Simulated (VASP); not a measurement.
# BP (P6_3mc) in VASP: further runs

Runs on BP. Level: LDA. Tasks: single point.

All numbers are computed with VASP 6.6.1; they aren't measurements. Logs are shortened: lines on timing, memory, paths and dates and some standing lists are left out, and cuts for length are marked.

## (1) The cell of the first run

It takes space group P6_3mc (No. 186, hexagonal). Conventional cell: a = 3.188 Å, b = 3.188 Å, c = 5.290 Å, α = 90.00°, β = 90.00°, γ = 120.00°. B (site symmetry 3m) has 4 P at 1.88 to 1.99 Å as nearest neighbours. P (site symmetry 3m) has 4 B at 1.88 to 1.99 Å as nearest neighbours.

Measurements of this composition are mostly on another form, of space group No. 216.

## (2) Single point, LDA (all B atoms moved +0.100 Å, as atom 1 along Cartesian [0 0 1])

The input, INCAR:

```
SYSTEM = BP
PREC = Accurate
ENCUT = 520
EDIFF = 1E-6
ISMEAR = 0
SIGMA = 0.05
LREAL = .False.
LASPH = .True.
NELM = 100
ALGO = Fast
ISIF = 2
LWAVE = .False.
LCHARG = .False.
GGA = CA
NBANDS = 16
```

The input, KPOINTS:

```
Automatic mesh
0
Gamma
  12 12 6
  0 0 0
```

The input, POSCAR:

```
BP
1.0
    3.1883156361      0.0000000000      0.0000000000
   -1.5941578181      2.7611623362      0.0000000000
    0.0000000000      0.0000000000      5.2900735300
B P
2 2
Direct
    0.6666666667      0.3333333333      0.5193106689
    0.3333333333      0.6666666667      0.0193106689
    0.6666666667      0.3333333333      0.8745926600
    0.3333333333      0.6666666667      0.3745926600
```

Potentials or basis: VASP PAW LDA potentials, release 64 (B, P).

Started as:

```bash
$ cat potpaw_LDA.64/B/POTCAR potpaw_LDA.64/P/POTCAR > POTCAR
$ mpirun -np 1 vasp_std > vasp.out
```

OUTCAR:

```text
SYSTEM = BP
   PREC = Accurate
   ENCUT = 520
   EDIFF = 1E-6
   ISMEAR = 0
   LREAL = .False.
   LASPH = .True.
   NELM = 100
   ISIF = 2
   GGA = CA

 ion  position               nearest neighbor table
   1  0.667  0.333  0.519-   3 1.88   4 1.99   4 1.99   4 1.99
   2  0.333  0.667  0.019-   4 1.88   3 1.99   3 1.99   3 1.99
   3  0.667  0.333  0.875-   1 1.88   2 1.99   2 1.99   2 1.99
   4  0.333  0.667  0.375-   2 1.88   1 1.99   1 1.99   1 1.99

  LATTYP: Found a hexagonal cell.
 ALAT       =     3.1883156361
 C/A-ratio  =     1.6592063440

  Lattice vectors:

 A1 = (   3.1883156361,   0.0000000000,   0.0000000000)
 A2 = (  -1.5941578181,   2.7611623362,   0.0000000000)
 A3 = (   0.0000000000,   0.0000000000,   5.2900735300)

Analysis of symmetry for initial positions (statically):
=====================================================================
 Subroutine PRICEL returns:
 Original cell was already a primitive cell.

 Routine SETGRP: Setting up the symmetry group for a
 hexagonal supercell.

 Subroutine GETGRP returns: Found 12 space group operations
 (whereof  6 operations were pure point group operations)
 out of a pool of 24 trial point group operations.

The static configuration has the point symmetry C_3v.
 The point group associated with its full space group is C_6v.

Analysis of symmetry for dynamics (positions and initial velocities):
=====================================================================
 Subroutine PRICEL returns:
 Original cell was already a primitive cell.

 Routine SETGRP: Setting up the symmetry group for a
 hexagonal supercell.

 Subroutine GETGRP returns: Found 12 space group operations
 (whereof  6 operations were pure point group operations)
 out of a pool of 24 trial point group operations.

The dynamic configuration has the point symmetry C_3v.
 The point group associated with its full space group is C_6v.

 Subroutine INISYM returns: Found 12 space group operations
 (whereof  6 operations are pure point group operations),
 and found     1 'primitive' translations

----------------------------------------------------------------------------------------

                                     Primitive cell

  volume of cell :      46.5709

  direct lattice vectors                    reciprocal lattice vectors
     3.188315636  0.000000000  0.000000000     0.313645233  0.181083160  0.000000000
    -1.594157818  2.761162336  0.000000000     0.000000000  0.362166319  0.000000000
     0.000000000  0.000000000  5.290073530     0.000000000  0.000000000  0.189033289

  length of vectors
     3.188315636  3.188315636  5.290073530     0.362166319  0.362166319  0.189033289

  position of ions in fractional coordinates (direct lattice)
     0.666666667  0.333333333  0.519310669
     0.333333333  0.666666667  0.019310669
     0.666666667  0.333333333  0.874592660
     0.333333333  0.666666667  0.374592660

  ion indices of the primitive-cell ions
   primitive index   ion index
                 1           1
                 2           2
                 3           3
                 4           4

----------------------------------------------------------------------------------------

 KPOINTS: Automatic mesh

Automatic generation of k-mesh.
 Grid dimensions read from file:
 generate k-points for:   12   12    6

 Generating k-lattice:

  Cartesian coordinates                     Fractional coordinates (reciprocal lattice)
     0.026137103  0.015090263  0.000000000     0.083333333  0.000000000  0.000000000
     0.000000000  0.030180527  0.000000000     0.000000000  0.083333333  0.000000000
     0.000000000  0.000000000  0.031505548     0.000000000  0.000000000  0.166666667

  Length of vectors
     0.030180527  0.030180527  0.031505548

  Shift w.r.t. Gamma in fractional coordinates (k-lattice)
     0.000000000  0.000000000  0.000000000

 Subroutine IBZKPT returns following result:
 ===========================================

 Found     76 irreducible k-points:

 Following reciprocal coordinates:
            Coordinates               Weight
  0.000000  0.000000  0.000000      1.000000
  0.083333  0.000000  0.000000      6.000000
  0.166667 -0.000000  0.000000      6.000000
  0.250000  0.000000  0.000000      6.000000
  0.333333  0.000000  0.000000      6.000000
  0.416667  0.000000  0.000000      6.000000
[... 16 lines left out ...]
  0.250000  0.000000  0.166667     12.000000
  0.333333  0.000000  0.166667     12.000000
 [... further k-points ...]
   k-points           NKPTS =     76   k-points in BZ     NKDIM =     76   number of bands    NBANDS=     16
   number of dos      NEDOS =    301   number of ions     NIONS =      4
   total plane-waves  NPLWV =  23040
   dimension x,y,z NGX =    24 NGY =   24 NGZ =   40
   dimension x,y,z NGXF=    48 NGYF=   48 NGZF=   80
   ions per type =               2   2
   NGX,Y,Z   is equivalent  to a cutoff of  12.51, 12.51, 12.57 a.u.
   NGXF,Y,Z  is equivalent  to a cutoff of  25.03, 25.03, 25.14 a.u.
 SYSTEM =  BP
   PREC   = accura    normal or accurate (medium, high low for compatibility)
   ISTART =      0    job   : 0-new  1-cont  2-samecut
   ICHARG =      2    charge: 1-file 2-atom 10-const
   ISPIN  =      1    spin polarized calculation?
   LNONCOLLINEAR =      F non collinear calculations
   LSORBIT =      F    spin-orbit coupling
   LASPH  =      T    aspherical Exc in radial PAW
   ENCUT  =  520.0 eV  38.22 Ry    6.18 a.u.   5.93  5.93  9.84*2*pi/ulx,y,z
   NELM   =    100;   NELMIN=  2; NELMDL= -5     # of ELM steps
   EDIFF  = 0.1E-05   stopping-criterion for ELM
   LREAL  =      F    real-space projection
   EDIFFG = 0.1E-04   stopping-criterion for IOM
   NSW    =      0    number of steps for IOM
   IBRION =     -1    ionic relax: 0-MD 1-quasi-New 2-CG
   NFREE  =      0    steps in history (QN), initial steepest desc. (CG)
   ISIF   =      2    stress and relaxation
   ISYM   =      2    0-nonsym 1-usesym 2-fastsym
   POTIM  = 0.5000    time-step for ionic-motion
   TEBEG  =    0.0;   TEEND  =   0.0 temperature during run
   PSTRESS=    0.0 pullay stress
   NELECT =      16.0000    total number of electrons
   NUPDOWN=      -1.0000    fix difference up-down
   EMIN   =  10.00;   EMAX   =-10.00  energy-range for DOS
   EFERMI =   0.00;   METHOD = LEGACY
   ISMEAR =     0;   SIGMA  =   0.05  broadening in eV -4-tet -1-fermi 0-gaus
   EFERMI_NEDOS =   21; number of points for ismear=-14 and -15
   IALGO  =     68    algorithm
   IMIX   =      4    mixing-type and parameters
     AMIX     =   0.40;   BMIX     =  1.00
     AMIX_MAG =   1.60;   BMIX_MAG =  1.00
  volume/ion in A,a.u.               =      11.64        78.57
  Fermi-wavevector in a.u.,A,eV,Ry     =   1.146594  2.166749 17.887292  1.314679
  Thomas-Fermi vector in A             =   2.283278
   LORBIT       =      0    0 simple, 1 ext, 2 COOP (PROOUT), +10 PAW based schemes
   GGA     = CA    functional components
   LHFCALC =     F    Hartree Fock is set to
   AEXX    =    0.0000 exact exchange contribution
   IVDW    =     0    specifies the selected vdW correction
   LEPSILON=     F    determine dielectric tensor
   LRPA    =     F    only Hartree local field effects (RPA)
 non-spin polarized calculation
 RMM-DIIS sequential band-by-band and
 Gauss-broadening in eV      SIGMA  =   0.05
  energy-cutoff  :      520.00
  volume of cell :       46.57
 maximum number of plane-waves:      1278
 NGX is ok and might be reduce to    24
   NGX = 11   NGY = 11   NGZ = 19

 number of electron      16.0000001 magnetization

 Free energy of the ion-electron system (eV)
  ---------------------------------------------------
  ext. energy  EPLUGINS =         0.00000000
  ---------------------------------------------------
  free energy    TOTEN  =       -28.53971797 eV

  energy without entropy =      -28.53966143  energy(sigma->0) =      -28.53968970

 E-fermi :   8.1726     XC(G=0): -11.1022

 val. band max:        8.1268058887   @ k =   0.3333   0.3333   0.0000
 cond. band min:       8.2183101557   @ k =   0.0000   0.0000   0.0000
 fundamental gap:      0.0915042670
 Fermi energy:         8.1725582057

 k-point     1 :       0.0000    0.0000    0.0000
  band No.  band energies     occupation
      1      -7.9895      2.00000
      2      -4.6202      2.00000
      3      -1.9574      2.00000
      4       5.7811      2.00000
      5       5.7811      2.00000
      6       6.4551      2.00000
[... 8 lines left out ...]
     15      15.3988      0.00000
     16      16.8159      0.00000

 k-point     2 :       0.0833    0.0000    0.0000
  band No.  band energies     occupation
      1      -7.8774      2.00000
      2      -4.5169      2.00000
      3      -1.8633      2.00000
      4       5.0386      2.00000
      5       5.5302      2.00000
      6       6.3117      2.00000
[... 8 lines left out ...]
     15      15.7721      0.00000
     16      15.9959      0.00000

 k-point     3 :       0.1667   -0.0000    0.0000
  band No.  band energies     occupation
      1      -7.5436      2.00000
      2      -4.2143      2.00000
      3      -1.5901      2.00000
      4       3.5062      2.00000
      5       4.9794      2.00000
      6       5.8712      2.00000
[... 8 lines left out ...]
     15      15.2098      0.00000
     16      16.9174      0.00000

 k-point     4 :       0.2500    0.0000    0.0000
  band No.  band energies     occupation
      1      -6.9974      2.00000
      2      -3.7450      2.00000
      3      -1.1809      2.00000
      4       1.8969      2.00000
      5       4.4031      2.00000
      6       4.5475      2.00000
[... 8 lines left out ...]
     15      16.5257      0.00000
     16      16.9692      0.00000

 k-point     5 :       0.3333    0.0000    0.0000
  band No.  band energies     occupation
      1      -6.2621      2.00000
      2      -3.2290      2.00000
      3      -0.8314      2.00000
      4       0.7139      2.00000
      5       2.9679      2.00000
      6       3.9393      2.00000
[... 8 lines left out ...]
     15      17.6831      0.00000
     16      17.9072      0.00000

 k-point     6 :       0.4167    0.0000    0.0000
  band No.  band energies     occupation
      1      -5.4126      2.00000
      2      -3.1081      2.00000
      3      -0.8291      2.00000
      4       0.6704      2.00000
      5       1.5875      2.00000
      6       3.4886      2.00000
[... 8 lines left out ...]
     15      17.0638      0.00000
     16      18.9836      0.00000
[... 267 lines left out ...]
 k-point    21 :       0.0833    0.0000    0.1667
  band No.  band energies     occupation
      1      -7.7542      2.00000
      2      -5.0664      2.00000
      3      -1.1016      2.00000
      4       5.1432      2.00000
      5       5.6201      2.00000
      6       5.6357      2.00000
[... 8 lines left out ...]
     15      15.8012      0.00000
     16      16.5420      0.00000

 k-point    22 :       0.1667   -0.0000    0.1667
  band No.  band energies     occupation
      1      -7.4212      2.00000
      2      -4.7564      2.00000
      3      -0.8486      2.00000
      4       3.6253      2.00000
      5       5.0880      2.00000
      6       5.1565      2.00000
[... 8 lines left out ...]
     15      15.4314      0.00000
     16      16.6945      0.00000

 k-point    23 :       0.2500    0.0000    0.1667
  band No.  band energies     occupation
      1      -6.8766      2.00000
      2      -4.2658      2.00000
      3      -0.5101      2.00000
      4       2.0600      2.00000
      5       3.8995      2.00000
      6       4.5139      2.00000
[... 8 lines left out ...]
     15      16.1999      0.00000
     16      16.8797      0.00000

 k-point    24 :       0.3333    0.0000    0.1667
  band No.  band energies     occupation
      1      -6.1446      2.00000
      2      -3.6765      2.00000
      3      -0.5048      2.00000
      4       1.1275      2.00000
      5       2.4044      2.00000
      6       4.0514      2.00000
[... 8 lines left out ...]
     15      17.4699      0.00000
     16      18.0267      0.00000

 [... further k-points ...]

------------------------ aborting loop because EDIFF is reached ----------------------------------------

  FORCE on cell =-STRESS in cart. coord.  units (eV):
  Direction    XX          YY          ZZ          XY          YZ          ZX
  --------------------------------------------------------------------------------------
  -------------------------------------------------------------------------------------
  Total       -2.1248120     -2.1248120      0.5088910      0.0000000      0.0000000      0.0000000
  in kB      -73.0997924    -73.0997924     17.5073507      0.0000000      0.0000000      0.0000000
  external PRESSURE =     -42.8974114 kB  Pullay stress =       0.0000000 kB

 VOLUME and BASIS-vectors are now :
 -----------------------------------------------------------------------------
  energy-cutoff  :      520.00
  volume of cell :       46.57
      direct lattice vectors                 reciprocal lattice vectors
     3.188315636  0.000000000  0.000000000     0.313645233  0.181083160  0.000000000
    -1.594157818  2.761162336  0.000000000     0.000000000  0.362166319  0.000000000
     0.000000000  0.000000000  5.290073530     0.000000000  0.000000000  0.189033289

 POSITION                                       TOTAL-FORCE (eV/Angst)
 -----------------------------------------------------------------------------------
      1.59416      0.92039      2.74719        -0.000000      0.000000     -2.090436
     -0.00000      1.84077      0.10215         0.000000     -0.000000     -2.090436
      1.59416      0.92039      4.62666        -0.000000      0.000000      2.090436
     -0.00000      1.84077      1.98162         0.000000     -0.000000      2.090436
 -----------------------------------------------------------------------------------
    total drift:                               -0.000000     -0.000000     -0.000340

  FREE ENERGIE OF THE ION-ELECTRON SYSTEM (eV)
  ---------------------------------------------------
  free  energy   TOTEN  =       -28.5397179670 eV

  energy  without entropy=      -28.5396614326  energy(sigma->0) =      -28.53968970
```

Wall time 48 s (1 thread of Intel Xeon Platinum 8175M at 2.50GHz (Skylake/Cascade Lake), shared host); peak memory 0.16 GiB.

What came out:

```
Free energy            : -28.5397 eV
Pressure               : -4.3 GPa
Largest force          : 2.090 eV/Å
Band gap on the k mesh : none (metal or under the smearing width)
```

Forces on the atoms (eV/Å):
```
B    0.000  0.000 -2.090
B    0.000  0.000 -2.090
P    0.000  0.000  2.090
P    0.000  0.000  2.090
```

Stress tensor (GPa, compression positive):
```
-7.31  0.00  0.00
 0.00 -7.31  0.00
 0.00  0.00  1.75
```

Levels at points of the mesh, in eV from the Fermi level:
| k point | band 5 | band 6 | band 7 | band 8 | band 9 | band 10 | band 11 | band 12 |
| --- | --- | --- | --- | --- | --- | --- | --- | --- |
| (0.00, 0.00, 0.00) | -2.39 | -1.72 | 0.05 | 0.05 | 2.06 | 2.06 | 2.93 | 3.37 |
| (0.50, 0.00, 0.00) | -7.20 | -5.13 | -4.63 | -2.04 | 0.84 | 2.82 | 3.31 | 4.13 |
| (0.00, 0.00, 0.50) | -1.50 | -1.50 | -1.50 | -1.50 | 3.42 | 3.42 | 3.77 | 3.77 |
| (0.50, 0.00, 0.50) | -4.08 | -4.08 | -3.65 | -3.65 | 1.59 | 1.59 | 2.50 | 2.50 |

Caveat: forces of over 1 eV/Å show positions far from the minimum, so gaps and moduli don't describe the material at rest.

## (3) Single point, LDA (all B atoms moved +0.087 Å, as atom 1 along Cartesian [0 0 1])

The input, INCAR:

```
PREC = Accurate ; ENCUT = 520
EDIFF = 1E-7 ; ISMEAR = 0
SIGMA = 0.05 ; LREAL = F
LASPH = T ; NELM = 100
ALGO = Normal ; ISIF = 2
LWAVE = F ; LCHARG = F
NBANDS = 16
```

The input, KPOINTS:

```
Automatic mesh
0
Gamma
  12 12 6
```

Changes to POSCAR since step 2:

```diff
@@ -8,4 +8,4 @@
 Direct
-    0.6666666667      0.3333333333      0.5193106689
-    0.3333333333      0.6666666667      0.0193106689
+    0.6666666667      0.3333333333      0.5169477528
+    0.3333333333      0.6666666667      0.0169477528
     0.6666666667      0.3333333333      0.8745926600
```

Potentials or basis: VASP PAW LDA potentials, release 64 (B, P).

Started as:

```bash
$ cat potpaw_LDA.64/B/POTCAR potpaw_LDA.64/P/POTCAR > POTCAR
$ mpirun -np 1 vasp_std > vasp.out
```

It took 41 s on 1 thread of Intel Xeon Platinum 8175M at 2.50GHz (Skylake/Cascade Lake), shared host; peak memory 0.16 GiB.

Results (log left out):

```
Free energy            : -28.5884 eV
Pressure               : -4.5 GPa
Largest force          : 1.807 eV/Å
Band gap on the k mesh : 0.04 eV, indirect (least direct gap 2.11 eV)
```

Forces on the atoms (eV/Å):
```
B    0.000  0.000 -1.807
B    0.000  0.000 -1.807
P    0.000  0.000  1.807
P    0.000  0.000  1.807
```

Stress tensor (GPa, compression positive):
```
-7.01  0.00  0.00
 0.00 -7.01  0.00
 0.00  0.00  0.65
```

Levels at points of the mesh, in eV from the valence-band top:
```csv
k point,band 4,band 5,band 6,band 7,band 8,band 9,band 10,band 11,band 12,band 13
"(0.00, 0.00, 0.00)",-2.39,-2.39,-1.60,0.00,0.00,2.11,2.11,2.92,3.30,5.57
"(0.50, 0.00, 0.00)",-7.38,-7.14,-5.06,-4.63,-2.09,0.83,2.91,3.41,4.14,6.53
"(0.00, 0.00, 0.50)",-5.94,-1.51,-1.51,-1.51,-1.51,3.41,3.41,3.77,3.77,3.77
"(0.50, 0.00, 0.50)",-9.32,-4.03,-4.03,-3.66,-3.66,1.62,1.62,2.48,2.48,6.95
```

Caveat: forces of over 1 eV/Å show positions far from the minimum, so gaps and moduli don't describe the material at rest.
